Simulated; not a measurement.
## CaPb3: what symmetry allows forces and stress to be

```
Ca Pb
1.0
     5.10156    0.00000    0.00000
     0.00000    4.95483    0.00000
     0.00000    0.00000    5.10156
Ca Pb
1 3
Direct
  0.00000 0.01261 0.00000
  0.00000 0.48773 0.50000
  0.50000 0.01192 0.50000
  0.50000 0.48773 0.00000
```

Method: DFT PBEsol, scalar-relativistic, plane waves, PAW.

Settings: cutoff 420 eV, Γ-centred mesh 8×8×8 on the computed 4-atom cell, Gaussian smearing of 0.10 eV; no spin polarisation.

This distorted cell has space group P4mm, with 8 operations.

**Question.** Without a calculation: in which directions can each atom feel a force?

**Answer.** A force must be left unchanged by every operation that keeps its atom in place, so it lies in the space that those operations leave fixed. Atoms that the group maps onto each other feel forces of one size.
```
atom site symmetry operations at the site equivalent to atom allowed force (Cartesian)
 Ca1            4mm                       8                   1   along (0.00, 1.00, 0.00)
 Pb2           2mm.                       4                   2   along (0.00, 1.00, 0.00)
 Pb3            4mm                       8                   3   along (0.00, 1.00, 0.00)
 Pb4           2mm.                       4                   2   along (0.00, 1.00, 0.00)
```

That leaves 3 independent force components of 12, tied by 1 condition that the forces sum to zero, so 2 remain. A relaxation in this cell that keeps the symmetry moves the atoms in these directions alone.

**Question.** And the stress tensor?

**Answer.** It must be invariant under the point group, which leaves 2 independent components: yz, xz, xy vanish; xx = zz.

**Question.** Do the computed values obey this?

**Answer.** Yes. Forces (eV/Å):
```
Ca1  0.000 -0.283  0.000
Pb2  0.000  0.136  0.000
Pb3  0.000  0.010  0.000
Pb4  0.000  0.136  0.000
```

Stress (GPa, compression positive, xx yy zz yz xz xy): -3.92 -3.25 -3.92 0.00 0.00 0.00. The program imposes the same operations on density, forces and stress, so this confirms the analysis and is no independent test of the calculation.

Spin–orbit coupling is left out, which can shift energies with elements as heavy as these.

Cost: the PBEsol single point behind this (4 atoms in its input) took 19 s of wall time on one thread (processor not recorded). The program was a development build.
